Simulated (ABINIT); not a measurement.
# Sr3SnO (Pm-3m) in ABINIT: reference runs, part 2 of 2

ABINIT 10.8.3 (patched build).

## (3) Single point, PBE

run.py

```python
import json, os
import numpy as np
from ase.units import GPa
from ase.calculators.abinit import Abinit, AbinitProfile
from ase import Atoms

atoms = Atoms(['Sn', 'Sr', 'Sr', 'Sr', 'O'],
              cell=[[5.12, 0.0, 0.0], [0.0, 5.12, 0.0], [0.0, 0.0, 5.12]],
              scaled_positions=[[0.0, 0.0, 0.0], [0.5, 0.5, 0.0], [0.5, 0.0, 0.5], [0.0, 0.5, 0.5], [0.5, 0.5, 0.5]],
              pbc=True)

profile = AbinitProfile(command='abinit', pp_paths=[os.path.abspath('pseudos')])
params = dict(
    pps='pawxml', xc='PBE',
    ecut=625.8619,
    pawecutdg=1224.5124,
    kptopt=1,
    ngkpt=[5, 5, 5],
    nshiftk=1,
    shiftk=[0.0, 0.0, 0.0],
    ixc=11,
    nband=30,
    occopt=3,
    tsmear=0.05,
    nstep=100,
    tolvrs=1e-09,
    prtwf=0,
    prtden=0,
)

atoms.calc = Abinit(profile=profile, directory='run', **params)
energy = atoms.get_potential_energy()
forces = atoms.get_forces()
stress = atoms.get_stress()
print(f'energy {energy:.6f} eV')
print('forces (eV/A)')
print(np.round(forces, 5))
print('stress (GPa, Voigt, tension positive)', np.round(stress / GPa, 4))
json.dump(dict(energy=energy, forces=forces.tolist(), stress=stress.tolist(), cell=atoms.cell.tolist(), frac=atoms.get_scaled_positions(wrap=False).tolist()), open('results.json', 'w'))
```

Potentials or basis: JTH PAW PBE v2.0.

Launch:

```sh
> python run.py
```

Run time: 63 s. Hardware: 1 thread of Intel Xeon Platinum 8488C (Sapphire Rapids), shared host; peak memory 0.19 GiB.

It converged, with:

* Free energy: -4875.9772 eV
* Pressure: 1.3 GPa
* Band gap on the k mesh: none (metal or under the smearing width)
* Valence electrons inside the program's atomic spheres: Sn 11.97; Sr 7.33; O 4.49

Levels at points of the mesh, in eV from the Fermi level:
```csv
k point,band 23,band 24,band 25,band 26,band 27,band 28
"(0.00, 0.00, 0.00)",-0.18,-0.18,0.06,0.06,0.06,0.58
```

## (4) Single point, PBE (atoms moved at random, drawn with an rms of 0.05 Å)

run.abi

```
pp_dirpath "./"
pseudos "Sn.GGA_PBE-JTH.xml, Sr.GGA_PBE-JTH.xml, O.GGA_PBE-JTH.xml"

acell 9.6753977581 9.6753977581 9.6753977581
rprim
     1.0000000000     0.0000000000     0.0000000000
     0.0000000000     1.0000000000     0.0000000000
     0.0000000000     0.0000000000     1.0000000000
ntypat 3
znucl 50 38 8
natom 5
typat 1 2 2 2 3
xred
    -0.0005610000     0.0030460000    -0.0171820000
     0.5081050000     0.5057130000    -0.0013120000
     0.5003290000    -0.0065960000     0.4987300000
     0.0006960000     0.4966250000     0.5011600000
     0.5039480000     0.5052240000     0.5003060000
chkprim 0
chksymtnons 0
tolsym 1.0e-6

ecut 23.0
pawecutdg 45.0

kptopt 1
ngkpt 5 5 5
nshiftk 1
shiftk 0.0 0.0 0.0

ixc 11

nband 30
occopt 3
tsmear 0.00183747

nstep 100
tolvrs 1.0e-9

iomode 3
prtwf 0
prtden 0
prteig 0
prtebands 0
enunit 1
```

Potentials or basis: JTH PAW PBE v2.0.

Launch:

```sh
> abinit run.abi > log 2>&1
```

run.abo:

```text
.Version 10.8.3 of ABINIT
 Symmetries : space group P1 (#  1); Bravais aP (primitive triclinic)
================================================================================
 Values of the parameters that define the memory need of the present run
     intxc =       0    ionmov =       0      iscf =      17    lmnmax =      18
     lnmax =       6     mgfft =      45  mpssoang =       3    mqgrid =    3001
     natom =       5  nloc_mem =       2    nspden =       1   nspinor =       1
    nsppol =       1      nsym =       1    n1xccc =       1    ntypat =       3
    occopt =       3   xclevel =       2
       mpw =        4797          nfft =       91125          nkpt =          63
 PAW method is used; the additional fine FFT grid is defined by:
   mgfftf=        60    nfftf =    216000
================================================================================
================================================================================

--------------------------------------------------------------------------------
------------- Echo of variables that govern the present computation ------------
[... 292 lines left out ...]

 -outvars: echo values of variables after computation  --------
            acell      9.6753977581E+00  9.6753977581E+00  9.6753977581E+00 Bohr
           etotal     -1.7918816719E+02
            fcart      8.3604780906E-04 -5.4199909513E-04  3.8744603172E-03
                      -1.9903939806E-03 -2.4298431730E-03 -1.7744685582E-05
                      -1.9510461454E-04  5.2115906153E-03 -9.0425993319E-04
                       1.8546491642E-03 -2.2578942055E-04 -1.5392365652E-03
                      -5.0519837817E-04 -2.0139589266E-03 -1.4132191332E-03
           strten     -4.6523825351E-05 -4.9898371964E-05 -4.6764366910E-05
                       1.2139870738E-06  5.3200969417E-08  1.4497169057E-07
           xangst     -2.8723199981E-03  1.5595519989E-02 -8.7971839940E-02
                       2.6014975982E+00  2.5892505582E+00 -6.7174399955E-03
                       2.5616844783E+00 -3.3771519977E-02  2.5534975983E+00
                       3.5635199976E-03  2.5427199983E+00  2.5659391983E+00
                       2.5802137583E+00  2.5867468782E+00  2.5615667183E+00
             xred     -5.6100000000E-04  3.0460000000E-03 -1.7182000000E-02
                       5.0810500000E-01  5.0571300000E-01 -1.3120000000E-03
                       5.0032900000E-01 -6.5960000000E-03  4.9873000000E-01
                       6.9600000000E-04  4.9662500000E-01  5.0116000000E-01
                       5.0394800000E-01  5.0522400000E-01  5.0030600000E-01
 Calculation completed.
```

It took 6.4 min on 1 thread of Intel Xeon Platinum 8488C (Sapphire Rapids), shared host; peak memory 0.37 GiB.

Results:

| Item | Value |
| --- | --- |
| Free energy | -4875.9584 eV |
| Pressure | 1.4 GPa |
| Largest force | 0.272 eV/Å |
| Band gap on the k mesh | none (metal or under the smearing width) |
| Valence electrons inside the program's atomic spheres | Sn 11.98; Sr 7.32; O 4.51 |

Forces on the atoms (eV/Å):
```
Sn   0.043 -0.028  0.199
Sr  -0.102 -0.125 -0.001
Sr  -0.010  0.268 -0.046
Sr   0.095 -0.012 -0.079
O   -0.026 -0.104 -0.073
```
